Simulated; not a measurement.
SrFeO3 under changes of volume

One of the cells (11.226 Å³/atom); the others are scaled copies at fixed shape and fractional positions:

```
CELL_PARAMETERS angstrom
3.82881 0.00000 0.00000
0.00000 3.82881 0.00000
0.00000 0.00000 3.82881
ATOMIC_POSITIONS crystal
Sr 0.00000 0.00000 0.00000
Fe 0.50000 0.50000 0.50000
O 0.50000 0.50000 0.00000
O 0.50000 0.00000 0.50000
O 0.00000 0.50000 0.50000
```

The cell is a database's computed one.

```yaml
Program: an electronic-structure code
Functional: PBE
Potentials_or_basis: built-in PAW
Cutoff: "420 eV (not typed: the program's choice for these potentials)"
k_mesh: 7 × 7 × 7
Occupations: fermi-dirac, width 0.05 eV
Spin: collinear spin, ferromagnetic start
Starting_moments: "[0.0, 3.0, 0.0, 0.0, 0.0] μB"
```

```tsv
volume (Å³/atom)	energy over the lowest point (meV/atom)	pressure (GPa)	moment (μB per cell)
10.552	25.36	12.1	3.18
10.777	11.27	7.9	3.21
11.001	3.06	4.1	3.24
11.226	0.00	1.1	3.33
11.450	0.11	-0.6	3.62
11.675	?	?	?
11.899	7.05	-5.3	3.80
```

What does the run at 11.675 Å³/atom give?

Energy over the lowest point 1.67 meV/atom; pressure -2.9 GPa; moment 3.76 μB per cell.

Worked out: A Birch-Murnaghan fit of order 3 (a polynomial in V^(-2/3)) to the other rows has its minimum at 11.32 Å³/atom with B0 = V·E''(V) = 109 GPa (rough, since the energies scatter). It gives 2.80 meV/atom at 11.675 Å³/atom, against the run's 1.67, and -dE/dV = -2.6 GPa, against -2.9. The moment follows no smooth curve through the other rows.

Energies are extrapolated to zero smearing.

Caveats: a cell with one magnetic atom can't hold antiferromagnetic order, which such compounds often take.

Time and hardware: 7 timed runs behind this (PBE single point; inputs of 5 atoms) took 3.6 to 4.2 s of wall time each (median 3.7 s), on 2 threads of Arm Neoverse V1. Launch command: `dft run input.yaml --threads 2 --pin off --max-ram 5120MiB --backend cpu --events-out ev --progress --plain --runs-dir out`. The hosts were shared with other jobs. The program was a development build.
